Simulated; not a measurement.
## Relaxing TiRh

All numbers below come from DFT r2SCAN, scalar-relativistic, plane waves, PAW. Settings: 500 eV cutoff, 14×14×12 k-mesh, Gaussian smearing of 0.10 eV, no spin polarisation.

What was changed: relaxed at 8 GPa.

Other phases may be more stable at this pressure.

Command:

```bash
dft run input.yaml --threads 1 --pin off --max-ram 2560MiB --backend cpu --events-out ev --progress --plain --runs-dir out
```

Input:

```yaml
crystal:
  lattice:
    - [2.9131361738, 0.0, 0.0]
    - [0.0, 2.9131361738, 0.0]
    - [0.0, 0.0, 3.3426133233]
  atoms:
    - { symbol: Ti, position: [0.5, 0.5, 0.5] }
    - { symbol: Rh, position: [0.0, 0.0, 0.0] }
basis:
  ecutwfc: 500
kpoints:
  mp_grid: { grid: [14, 14, 12] }
hamiltonian:
  xc: r2scan
scf:
  occupations: { method: gaussian, width: 0.1 }
output:
  forces: true
  stress: true
  eigenvalues: true
  write_density: true
  write_potential: true
  elf: true
  volumetric_format: npy
relax:
  adjacent_minimum: "off"
  f_tol: 0.008
  max_steps: 50
  cell: { stress_tol: 0.08, p_target: 8.0 }
```

F is the free energy. Steps run on the plane waves of an earlier cell, but the last one, and at times one on the way, on a freshly chosen basis, so a repeated geometry can differ a little in energy. The relaxation lowers the enthalpy F + PV at the target pressure, so F itself can rise.

Steps:

```tsv
step	F − F(1) (eV)	largest force component (eV/Å)	V (Å³/atom)	P (GPa)
1	0.0000	0.000	14.183	8.17
2	-0.0018	0.000	14.201	7.86
3	-0.0010	0.000	14.193	8.00
4	-0.0010	0.000	14.193	8.00
```

Relaxed structure:

```
CELL_PARAMETERS angstrom
2.91353 0.00000 0.00000
0.00000 2.91353 0.00000
0.00000 0.00000 3.34401
ATOMIC_POSITIONS crystal
Ti 0.50000 0.50000 0.50000
Rh 0.00000 0.00000 0.00000
```

The structure is tetragonal, space group P4/mmm (No. 123). The conventional cell has a = 2.914 Å, b = 2.914 Å, c = 3.344 Å, α = 90.00°, β = 90.00°, γ = 90.00°. Ti (site symmetry 4/mmm) has 8 Rh at 2.65 Å and 4 Ti at 2.91 Å as nearest neighbours. Rh (site symmetry 4/mmm) is surrounded by 8 Ti at 2.65 Å and 4 Rh at 2.91 Å.

The run converged. Time: 84 s on 1 thread of Arm Neoverse V1 (shared host), peak memory 0.51 GiB.